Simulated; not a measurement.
Ca2Bi, settings compared

The input file (plane waves):

```yaml
crystal:
  lattice:
    - [0.0, 4.705417, 0.0]
    - [4.705417, 0.0, 0.0]
    - [2.352709, 2.352709, -8.24445]
  atoms:
    - { symbol: Ca, position: [0.5, 0.0, 0.0] }
    - { symbol: Ca, position: [0.0, 0.5, 0.0] }
    - { symbol: Ca, position: [0.334, 0.334, 0.332] }
    - { symbol: Ca, position: [0.666, 0.666, 0.668] }
    - { symbol: Bi, position: [0.14, 0.14, 0.72] }
    - { symbol: Bi, position: [0.86, 0.86, 0.28] }
  symmetry: { tolerance: 0.0003 }
kpoints:
  mp_grid: { grid: [4, 4, 4], shift: [0, 0, 0] }
magnetization:
  spin_polarized: false
scf:
  occupations: { method: fermi_dirac }
hamiltonian:
  pseudopotentials: { kind: paw }
  xc: pbe
basis:
  ecutwfc: 420
output:
  forces: true
  stress: true
  eigenvalues: true
```

Run with:

```bash
dft run input.yaml --threads 1 --pin off --max-ram 2560MiB --backend cpu --events-out ev --progress --plain --runs-dir out
```

Origin of the cell: a database entry, scaled a little.

The smearing width isn't typed, so it takes its default of 0.1 eV.

Output of this run (shortened):

```
SCF iter   1: F=—  HF=-32064.918422 eV  Δρ=1.61e-3  dr2=1.04e-2
SCF iter   2: F=—  HF=-32064.920903 eV  Δρ=1.10e-3  dr2=5.32e-3
SCF iter   3: F=—  HF=-32064.920095 eV  Δρ=2.94e-4  dr2=7.71e-4
SCF iter   4: F=—  HF=-32064.919962 eV  Δρ=1.53e-4  dr2=2.12e-4
SCF iter   5: F=—  HF=-32064.919945 eV  Δρ=5.68e-5  dr2=3.32e-5
SCF iter   6: F=—  HF=-32064.919946 eV  Δρ=1.38e-5  dr2=2.05e-6
SCF iter   7: F=-32064.919946 eV  HF=-32064.919946 eV  Δρ=4.47e-6  dr2=8.18e-8
SCF 1 converged in 7 iterations: F = -32064.919946 eV  dr2 = 8.18e-8
SCF converged after 7 iterations
Free energy (F): -32064.919946 eV
Harris-Foulkes:  -32064.919946 eV  (|F-HF|=2.73e-8)
Internal energy: -32064.873722 eV  (E = F + TS)
E sigma→0 (E₀):  -32064.896834 eV
Entropy (-TS):   -0.046224 eV (-7.704 meV/atom)
Fermi energy:    8.883741 eV
--- Per-component energies (eV) ---
  E_band       = -758.279519
  E_kinetic    = 1726.313633
  E_local      = -6100.372277  (includes V_loc(G=0)·N_el)
  E_nonlocal   = 1369.546263
  E_hartree    = 2027.025588
  E_xc         = -852.850397
  E_vxc        = -975.827078  (∫ρ·V_xc dr)
  E_paw        = -24761.771757  (= ΣΔE_a)
  E_vpaw       = -832.002276  (= ΣTr[D̂ρ^β])
  E_aug_tail   = -0.000908  (compensation charges beyond the density's cutoff)
  E_ewald      = -5472.763868
  E_smearing   = -0.046224  (= −TS)
  Σ components = -32064.919946   (vs F -32064.919946, Δ=0.00e0)
--- Forces (eV/Å), atoms counted from 1 ---
  atom   1  Ca     0.000000     0.000000     0.000000
  atom   2  Ca    -0.000000     0.000000     0.000000
  atom   3  Ca     0.000000     0.000000    -0.502119
  atom   4  Ca    -0.000000    -0.000000     0.502119
  atom   5  Bi     0.000000     0.000000    -0.114841
  atom   6  Bi    -0.000000    -0.000000     0.114841
  max |Σ_I F_I| component: 1.25e-16 eV/Å
--- Stress (GPa, compression-positive) ---
        3.664005      -0.000000      -0.000000
       -0.000000       3.664005      -0.000000
       -0.000000      -0.000000       3.887823
  P = ⅓ Tr σ = 3.7386 GPa (37.386 kbar)
```

The same input was run again with these changes:

1. `scf.mixing.preconditioner` default → none; `scf.occupations.method` fermi_dirac → methfessel_paxton; `scf.occupations.width` default → 0.005; `scf.mixing.algorithm` default → broyden; `scf.mixing.beta` default → 0.5
2. `basis.ecutwfc` 420 → "350 eV"
3. `magnetization` { spin_polarized: false } → { spin_polarized: true } (starts: ferro); `scf.mixing.preconditioner` default → none; `hamiltonian.pseudopotentials` { kind: paw } → { kind: nc, accuracy: standard }; typed moments: Ca1 1, Ca2 2, Ca3 1, Ca4 1, Bi5 3, Bi6 1
4. `scf.mixing.algorithm` default → msr1; `scf.mixing.beta` default → 0.5; `scf.algorithm` default → density_mixing

| run | end | SCF iterations | P (GPa) | max force component (eV/Å) | gap on mesh (eV) | moment (μB) | ΔE(σ→0) (meV/atom) |
| --- | --- | --- | --- | --- | --- | --- | --- |
| base | converged | 7 | 3.74 | 0.502 | – | – | 0 |
| 1 | converged | 7 | 3.81 | 0.485 | 0.04 | – | 0.31 |
| 2 | converged | 7 | 3.74 | 0.502 | – | – | 2.02 |
| 3 | converged | 21 | 3.76 | 0.535 | – | 0.00 | – |
| 4 | converged | 7 | 3.74 | 0.502 | – | – | 0.00 |

Energies are compared only where functional, datasets, charge and starting cell are the same.

Caveats of the base run: no spin-orbit coupling, though heavy elements are present; the k mesh is coarse if the cell is a metal.

Run 2: the cutoff lies below the datasets' advice.
Run 3: a starting moment was lost; the cutoff lies below the datasets' advice.

The base run took 8 s on 1 thread of Arm Neoverse V1, with other jobs on the host, peak memory 0.4 GiB, from the program's own first density.
